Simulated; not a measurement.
Space group P6_3mc (No. 186). a = 3.669 Å, b = 3.669 Å, c = 11.653 Å, α = 90.00°, β = 90.00°, γ = 120.00°
```csv
atom,site,symmetry,x,y,z
Sn,2b,3m.,0.3333,0.6667,0.6251
S,2b,3m.,0.6667,0.3333,0.7519
S,2a,3m.,0.0000,0.0000,0.9980
```

Equation of state of this SnS$_{2}$ structure (not necessarily the ground state), with shape and atoms relaxed at each volume where symmetry leaves them free. These are results of DFT PBE+D3(BJ), scalar-relativistic, plane waves, PAW, not measurements.

Plane waves to 420 eV, a k mesh through Γ of 12×12×4 on the computed 6-atom cell and Gaussian smearing (0.02 eV); no spin polarisation.

```csv
V (Å³/atom),E − E(largest V) (meV/atom),P (GPa),gap on mesh (eV)
19.919,30.53,6.21,0.56
20.598,9.18,3.97,0.67
21.277,-3.79,2.24,0.80
21.956,-10.37,0.93,0.93
22.635,-12.21,-0.01,1.08
23.314,-10.71,-0.64,1.21
23.993,-6.97,-1.05,1.33
24.899,0.00,-1.36,1.40
```

Question: Fit a third-order Birch–Murnaghan equation to E(V).

Answer: V0 = 22.64 Å³/atom, B0 = 26 GPa, B0' = 11.0. B0' is unusual or poorly fixed by this range.

This form isn't the usual stable structure of the compound.

Wall-clock times with 6 atoms in the input, where recorded: PBE+D3(BJ) cell relaxation, 38 s on 4 threads of Arm Neoverse V2; PBE+D3(BJ) fixed-volume relaxation (7 runs), 1.9 to 2.9 min each on one thread of Intel Xeon at 2.7 GHz. Each time covers all that its run computed. The hosts were shared, and the program was a development build.
